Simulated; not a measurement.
# SrN2: one contact scaled

The task here is to estimate one member of a computed series from the others.

Program: an electronic-structure code. Level of theory: DFT, PBE, PAW with the program's default frozen-core files, scalar-relativistic. These are calculated values, not measurements.

2 further runs of the same task are left out: 2 that didn't finish.

## The starting structure

The structure is tetragonal, space group I4/mmm (No. 139). Conventional cell: a = 3.811 Å, b = 3.811 Å, c = 6.290 Å, α = 90.00°, β = 90.00°, γ = 90.00°. Sr (site symmetry 4/mmm) is surrounded by 10 N at 2.52 to 2.77 Å. N (site symmetry 4mm) has 1 N at 1.25 Å as nearest neighbours.

Coordinates:

```
Sr N
1.0
    -1.90552    1.90552    3.14503
     1.90552   -1.90552    3.14503
     1.90552    1.90552   -3.14503
Sr N
1 2
Direct
  0.00000 0.00000 0.00000
  0.59929 0.59929 0.00000
  0.40071 0.40071 0.00000
```

Atoms are numbered in the order of the input: Sr1, N2, N3.

Set-up of the first run:

File input.yaml:

```yaml
crystal:
  lattice:
    - [-1.9055202593, 1.9055202593, 3.1450337593]
    - [1.9055202593, -1.9055202593, 3.1450337593]
    - [1.9055202593, 1.9055202593, -3.1450337593]
  atoms:
    - { symbol: Sr, position: [0.0, 0.0, 0.0] }
    - { symbol: "N", position: [0.59929214, 0.59929214, 0.0] }
    - { symbol: "N", position: [0.40070786, 0.40070786, 0.0] }
kpoints:
  mp_grid: { grid: [10, 10, 10] }
scf:
  occupations: { method: fermi_dirac, width: 0.05 }
hamiltonian:
  xc: pbe
  pseudopotentials: { kind: paw }
output:
  forces: true
  stress: true
  eigenvalues: true
  efg: { contact_densities: true }
  populations: true
```

Launch:

```console
dft run input.yaml --threads 1 --pin off --max-ram 3072MiB --backend cpu --events-out ev --progress --plain --runs-dir out
```

Steps of the session up to this table: Shortest bond scaled by 1, PAW; Shortest bond scaled by 1.12, PAW; Shortest bond scaled by 0.9, PAW; Shortest bond scaled by 0.8, PAW; Shortest bond scaled by 0.7, PAW; Shortest bond scaled by 0.7, PAW (partial_waves polarizable).

One of the session's tables, all rows but one given; the rest of the session is left out.

| method | length (Å) | F from the given length (eV/cell) | force along the bond (eV/Å) | pressure (GPa) | largest force (eV/Å) |
| --- | --- | --- | --- | --- | --- |
| PAW | 0.874 | 10.538 | 88.289 | 94.10 | 88.289 |
| PAW | 0.999 | 3.320 | 34.806 | 41.57 | 34.806 |
| PAW | 1.124 | ? | ? | ? | ? |
| PAW | 1.249 | 0.000 | 0.081 | 1.13 | 0.081 |
| PAW | 1.399 | 0.489 | -5.648 | -5.91 | 5.648 |
| PAW (partial_waves polarizable) | 0.874 | – | 87.947 | 93.74 | 87.947 |

Q: Estimate the row for PAW, 1.124 from the others.

As computed: F from the given length (eV/cell): 0.628; force along the bond (eV/Å): 11.340; pressure (GPa): 15.09; largest force (eV/Å): 11.340.

To keep in mind: Warnings in the runs' records: gradients without spin orbit.

Timing: 6 timed runs behind this (inputs of 3 atoms) took 5 to 5.9 s of wall time each (median 5.6 s), on one thread of Arm Neoverse V1. The hosts were shared, so the times are rough. The program was a development build.
